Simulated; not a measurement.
Runs of the program on ScGe. The structure is orthorhombic, space group Cmcm (No. 63). The conventional cell has a = 4.010 Å, b = 10.102 Å, c = 3.775 Å, α = 90.00°, β = 90.00°, γ = 90.00°. Around Ge (site symmetry m2m) lie 2 Ge at 2.61 Å and 5 Sc at 2.76 to 2.80 Å. Around Sc (site symmetry m2m) lie 7 Ge at 2.76 to 3.04 Å. The cell comes from a database or a generator and needn't be the stable form of this composition.

```tsv
level	gap on the mesh (eV)	pressure (GPa)	relaxed volume (Å³/atom)
PBEsol	none	0.0	18.57
LDA	none	0.0	(a)
RPBE	none	0.0	(b)
revPBE	none	0.0	19.70
BLYP	none	0.0	20.15
```

Alike in all rows: task relaxation of cell and atoms; potentials or basis built-in PAW; no spin polarisation; cell relaxed; k mesh 5 × 5 × 5; cutoff (eV) 420; smearing fermi-dirac 0.05 eV.

Question: Fill in the values left out.

Answer: (a) 17.99; (b) 19.85.

Caveats: the plane-wave basis is chosen anew once the cell has moved, so the energies of steps on either side of that aren't comparable; the PAW data sets come from PBE, with cores solved anew for the run's functional, which leaves a small shift of forces and pressure.

A k mesh can miss the band edges, and the runs leave out spin-orbit coupling on Ge.

A gap of «none» marks a metal or a gap under the smearing width.

Wall times with 4 atoms in the input: revPBE cell relaxation, 9.6 s; RPBE cell relaxation, 9.9 s; PBEsol cell relaxation, 13 s; LDA cell relaxation, 13 s; BLYP cell relaxation, 15 s. They ran on 2 threads of Arm Neoverse V2. Each time covers all that its run computed. The hosts were shared, and the program was a development build.
